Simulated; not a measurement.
**EuRhGe₃**

Method: PBE, scalar-relativistic; collinear spin; PAW, 420 eV, 10×10×10 k-mesh, Gaussian smearing of 0.05 eV. The datasets are the program's generated set soft_2.

```xyz
5
Lattice="-2.2187 2.2187 5.0693 2.2187 -2.2187 5.0693 2.2187 2.2187 -5.0693" Properties=species:S:1:pos:R:3 pbc="T T T"
Eu    0.0000    0.0000    0.0249
Ge    2.2187    0.0000    2.4792
Ge    0.0000    2.2187    2.4792
Ge    0.0000    0.0000    5.9386
Rh    0.0000    0.0000    3.5337
```

The chain of runs began from a structure of the Materials Project database, expanded in volume; all values here are this work's own. Such entries can be computed or ordered models and not known phases.

Magnetic state: ferromagnetic, site spin moments Eu 6.70 μB.

The run above is the reference. The same cell was run again with other input settings; several of them aren't fit for production, so the rows show the settings' effect and aren't properties of the material.

```tsv
keys changed	outcome	ΔE (meV/atom)	P (GPa)	gap on the mesh (eV)	cell moment (μB)	largest force component (eV/Å)	SCF iterations	rough core-seconds	new warnings
none (reference)	converged	0.0	0.0	metal	6.76	0.006	–	–	–
scf.n_extra_bands: 2	refused	–	–	–	–	–	0	0.1	–
basis.xc_grid: 3; scf.lower_state_search: "off"	converged	0.0	0.0	metal	6.76	0.006	20	280	–
scf.initial_density.chi_scale: 0.0	converged	0.0	0.0	metal	6.76	0.006	13	190	–
```

ΔE is the energy with the smearing extrapolated to zero. It is left out where the change alters the Hamiltonian or the spin treatment. The varied runs start from atomic densities (corrected by the program's trained start where that serves), with the default search for lower states unless a row changes it, while the reference went on from a saved state, so a magnet may end in another state whatever the setting.

- Message for «scf.n_extra_bands: 2»: inconsistent input (scf.n_extra_bands): n_bands = 40 cannot host the net starting moment |Σ_I m_I| = 7.0000 μB: with N_el = 76 the majority spin channel must hold (N_el + |M|)/2 = 41.5000 electrons at no more than one per band — at least 42 bands (40 bands cap the reachable moment at 2·n_bands − N_el = 4.0000 μB); …

(1) What happens with these changes: basis.ecutwfc: 420 → "33.1 Ry"; scf.mixing.preconditioner: "local_kerker"?

Answer:

(1) outcome converged, ΔE (meV/atom) -0.8, P (GPa) 0.0, gap on the mesh (eV) metal, cell moment (μB) 6.76, largest force component (eV/Å) 0.006, SCF iterations 13, rough core-seconds 180.

2 further runs (cut off, refused for memory, with changed atoms or starts, or in doubt) are left out.

Of the reference: Without a U the 4f levels of Eu lie too near the Fermi level, so their share of the states there, and what hangs on it, is overstated. Spin–orbit coupling, which matters for such heavy elements, is left out. The run wasn't fully tested for a lower electronic state. Site moments are of spin, integrated over atomic spheres.

Hardware used for the timed runs behind this: 4 threads of Arm Neoverse V2. The machines were shared, and the program was a development build.
